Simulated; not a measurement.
# ZrPbO3 (Pm-3m): equation of state

How stiff is ZrPbO3 in PBE, and what volume does it want? The cell is scaled to several volumes.

All numbers are computed with an electronic-structure code; they aren't measurements. Logs are shortened: lines on timing, memory, paths and dates and some standing lists are left out, and cuts for length are marked.

## (1) The structure

It takes space group Pm-3m (No. 221, cubic). Conventional cell: a = 4.209 Å, b = 4.209 Å, c = 4.209 Å, α = 90.00°, β = 90.00°, γ = 90.00°. Pb (site symmetry m-3m) has 12 O at 2.98 Å as nearest neighbours. Around Zr (site symmetry m-3m) lie 6 O at 2.10 Å. Around O (site symmetry 4/mmm) lie 2 Zr at 2.10 Å.

The cell is a database's computed one.

## (2) Equation of state, PBE

Potentials or basis: all-electron LAPW, scalar-relativistic.

This step only gathers the single runs of the series.

What came out:

```yaml
Equilibrium_volume: 14.67 Å³/atom
Bulk_modulus: 156 GPa
Pressure_derivative_of_the_bulk_modulus: 4.4
```

Energy against volume, from the lowest point:
```csv
volume (Å³/atom),energy (meV/atom)
14.018,15.26
14.316,4.27
14.614,0.00
14.912,1.76
15.211,8.92
15.509,20.91
15.807,37.24
```

Cost: a run of the PBE equation of state behind this (5 atoms in its input) took 79 s of wall time on 4 threads of Intel Xeon Platinum 8375C (Ice Lake). The host was shared, and the program was a development build.
